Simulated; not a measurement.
## Relaxing lanthanum (dhcp)

All numbers below come from DFT, RPBE, plane waves (420 eV) with PAW, scalar-relativistic. The PAW files were generated under PBE, with cores re-solved for the functional.

k-point mesh 10×10×3, Fermi-Dirac smearing 0.1 eV, no spin polarisation. Cell and atoms relax.

Starting structure:

```yaml
crystal:
  lattice:
    - [3.7700018307, 0.0, 0.0]
    - [-1.8850009153, 3.2649173577, 0.0]
    - [0.0, 0.0, 12.159]
  atoms:
    - { symbol: La, position: [0.0, 0.0, 0.0] }
    - { symbol: La, position: [0.0, 0.0, 0.5] }
    - { symbol: La, position: [0.3333333333, 0.6666666667, 0.75] }
    - { symbol: La, position: [0.6666666667, 0.3333333333, 0.25] }
hamiltonian:
  xc: rpbe
  pseudopotentials:
    kind: paw
    paw:
      La: "pseudopotentials/La.paw"
basis:
  ecutwfc: 420
  fft_grid_basis: typed
kpoints:
  mp_grid: { grid: [10, 10, 3], shift: [0, 0, 0] }
magnetization:
  spin_polarized: false
scf:
  occupations: { method: fermi_dirac, width: 0.1 }
relax:
  max_steps: 60
  f_tol: 0.01
  cell: {}
```

Task: The pressure at the start is 1.2 GPa. By how much does the volume change?

Result: From 37.42 to 39.28 Å³ per atom, 5.0 %. The final cell has a = 3.837 Å, c = 12.326 Å (c/a = 3.213).

Task: How much energy does the relaxation gain?

Result: 7.1 meV per atom.

Path of the relaxation (the plane waves are chosen anew near the end, which can shift the energy a little):

```tsv
step	E − E(final) (meV/atom)	V (Å³/atom)	P (GPa)	max force (eV/Å)
0	7.13	37.416	1.24	0.000
1	0.61	38.751	0.34	0.000
2	0.04	39.283	0.01	0.000
3	0.00	39.283	0.01	0.000
```

Run time: the RPBE relaxation behind this (4 atoms in its input) took 19 s of wall time on 4 threads (processor not recorded). The program was a development build.
